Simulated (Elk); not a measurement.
# Bands of PrBi

```
Pr Bi
1.0
     0.00000    3.22400    3.22400
     3.22400    0.00000    3.22400
     3.22400    3.22400    0.00000
Pr Bi
1 1
Direct
  0.00000 0.00000 0.00000
  0.50000 0.50000 0.50000
```

Atom numbers follow the list: Pr1, Bi2.

The geometry is COD entry 9008699, unchecked; take it as a test cell. It differs from other determinations.

Where the f shell is localised, expect the real compound to differ from this run without U.

Runs of this kind can end on a higher state of the open shell or of the magnetic order, so this needn't be the ground state of the method.

No spin–orbit coupling, which matters for the heavy atoms here.

Computed with DFT, PBE, all-electron APW+lo, Dirac cores, scalar-relativistic bands in Elk 11.2.3 with local patches.

Numerical set-up: a Γ-centred 8×8×8 k mesh, Fermi–Dirac smearing of 0.0544 eV, R·Kmax = 8 on the mean sphere radius, lmax = 10, spin-polarised from start moments Pr1 up, ending with a cell moment of 2.03 μB; no run of a second program bears this one out, and levels, gaps and moments can depend on Elk's basis and start.

Points in fractions of the reciprocal vectors of this cell: Γ (0, 0, 0), X (0.5, 0, 0.5), U (0.625, 0.25, 0.625), K (0.375, 0.375, 0.75), L (0.5, 0.5, 0.5), W (0.5, 0.25, 0.75). The path joins them by straight lines in the order Γ–X–U–K–Γ–L–W–X; legs that retrace an earlier one aren't tabulated. Energies are in eV from the Fermi level.

**Question.** Metal or insulator at this level of theory?

**Answer.** No gap opens: metallic or semimetallic.

**Question.** Tabulate bands 9 to 16 of the spin-down channel, counted from the lowest band of the run, along the path.

**Answer.** 
| k (1/Å) | point | band 9 | band 10 | band 11 | band 12 | band 13 | band 14 | band 15 | band 16 |
| --- | --- | --- | --- | --- | --- | --- | --- | --- | --- |
| 0.00 | Γ | -17.18 | -10.66 | 0.24 | 0.25 | 0.27 | 1.38 | 1.44 | 1.48 |
| 0.14 |  | -17.18 | -10.60 | -0.30 | 0.14 | 0.15 | 1.34 | 1.40 | 1.41 |
| 0.28 |  | -17.19 | -10.43 | -1.26 | -0.06 | -0.05 | 1.06 | 1.35 | 1.38 |
| 0.42 |  | -17.21 | -10.24 | -1.99 | -0.23 | -0.22 | 0.72 | 1.33 | 1.38 |
| 0.56 |  | -17.23 | -10.11 | -2.30 | -0.32 | -0.31 | 0.42 | 1.31 | 1.40 |
| 0.70 |  | -17.24 | -10.08 | -2.21 | -0.35 | -0.34 | 0.18 | 1.29 | 1.42 |
| 0.84 |  | -17.26 | -10.11 | -1.92 | -0.34 | -0.33 | 0.03 | 1.26 | 1.44 |
| 0.97 | X | -17.26 | -10.13 | -1.76 | -0.33 | -0.32 | -0.02 | 1.26 | 1.44 |
| 1.09 |  | -17.25 | -10.10 | -1.75 | -0.74 | -0.42 | 0.29 | 1.26 | 1.44 |
| 1.20 |  | -17.24 | -10.01 | -1.73 | -1.36 | -0.67 | 0.65 | 1.27 | 1.44 |
| 1.32 | U | -17.21 | -9.90 | -1.95 | -1.68 | -0.97 | 0.95 | 1.26 | 1.43 |
| 1.44 |  | -17.21 | -9.86 | -2.12 | -1.62 | -1.12 | 1.06 | 1.26 | 1.42 |
| 1.56 |  | -17.21 | -9.84 | -2.22 | -1.54 | -1.30 | 1.16 | 1.24 | 1.40 |
| 1.68 |  | -17.21 | -9.84 | -2.22 | -1.54 | -1.30 | 1.17 | 1.24 | 1.40 |
| 1.80 |  | -17.21 | -9.86 | -2.12 | -1.63 | -1.12 | 1.07 | 1.26 | 1.41 |
| 1.92 | K | -17.21 | -9.90 | -1.95 | -1.68 | -0.97 | 0.96 | 1.27 | 1.41 |
| 2.04 |  | -17.17 | -9.79 | -2.48 | -1.58 | -1.25 | 1.15 | 1.27 | 1.40 |
| 2.17 |  | -17.15 | -9.75 | -2.76 | -1.41 | -1.40 | 1.21 | 1.28 | 1.39 |
| 2.30 |  | -17.13 | -9.82 | -2.72 | -1.39 | -1.18 | 1.23 | 1.29 | 1.38 |
| 2.43 |  | -17.13 | -9.99 | -2.37 | -1.21 | -0.87 | 1.25 | 1.30 | 1.35 |
| 2.56 |  | -17.14 | -10.22 | -1.75 | -0.86 | -0.51 | 1.26 | 1.31 | 1.33 |
| 2.69 |  | -17.16 | -10.44 | -0.96 | -0.40 | -0.14 | 1.29 | 1.34 | 1.36 |
| 2.82 |  | -17.17 | -10.60 | -0.15 | 0.05 | 0.15 | 1.37 | 1.37 | 1.44 |
| 2.95 | Γ | -17.18 | -10.66 | 0.24 | 0.25 | 0.27 | 1.38 | 1.44 | 1.48 |
| 3.09 |  | -17.18 | -10.59 | -0.19 | 0.05 | 0.06 | 1.32 | 1.40 | 1.44 |
| 3.23 |  | -17.17 | -10.40 | -1.08 | -0.40 | -0.39 | 1.28 | 1.32 | 1.36 |
| 3.37 |  | -17.16 | -10.13 | -1.99 | -0.87 | -0.86 | 1.24 | 1.30 | 1.33 |
| 3.51 |  | -17.14 | -9.84 | -2.75 | -1.25 | -1.24 | 1.23 | 1.31 | 1.33 |
| 3.65 |  | -17.14 | -9.61 | -3.25 | -1.48 | -1.48 | 1.22 | 1.31 | 1.37 |
| 3.79 | L | -17.13 | -9.53 | -3.43 | -1.56 | -1.56 | 1.22 | 1.30 | 1.39 |
| 3.91 |  | -17.14 | -9.55 | -3.36 | -1.56 | -1.53 | 1.22 | 1.29 | 1.39 |
| 4.02 |  | -17.15 | -9.62 | -3.14 | -1.54 | -1.45 | 1.21 | 1.29 | 1.39 |
| 4.14 |  | -17.17 | -9.71 | -2.82 | -1.53 | -1.36 | 1.20 | 1.27 | 1.40 |
| 4.25 |  | -17.20 | -9.80 | -2.43 | -1.52 | -1.32 | 1.18 | 1.24 | 1.40 |
| 4.37 |  | -17.23 | -9.86 | -2.04 | -1.52 | -1.39 | 1.18 | 1.23 | 1.40 |
| 4.48 | W | -17.25 | -9.88 | -1.79 | -1.52 | -1.52 | 1.19 | 1.22 | 1.41 |
| 4.60 |  | -17.25 | -9.92 | -1.65 | -1.62 | -1.32 | 1.09 | 1.24 | 1.42 |
| 4.73 |  | -17.26 | -10.01 | -1.72 | -1.15 | -1.03 | 0.80 | 1.25 | 1.43 |
| 4.85 |  | -17.26 | -10.10 | -1.75 | -0.66 | -0.59 | 0.36 | 1.26 | 1.44 |
| 4.97 | X | -17.26 | -10.13 | -1.76 | -0.33 | -0.32 | -0.02 | 1.26 | 1.44 |

Run time: the Elk run behind this (2 atoms in its input) took 3.7 min of wall time on one thread (processor not recorded).
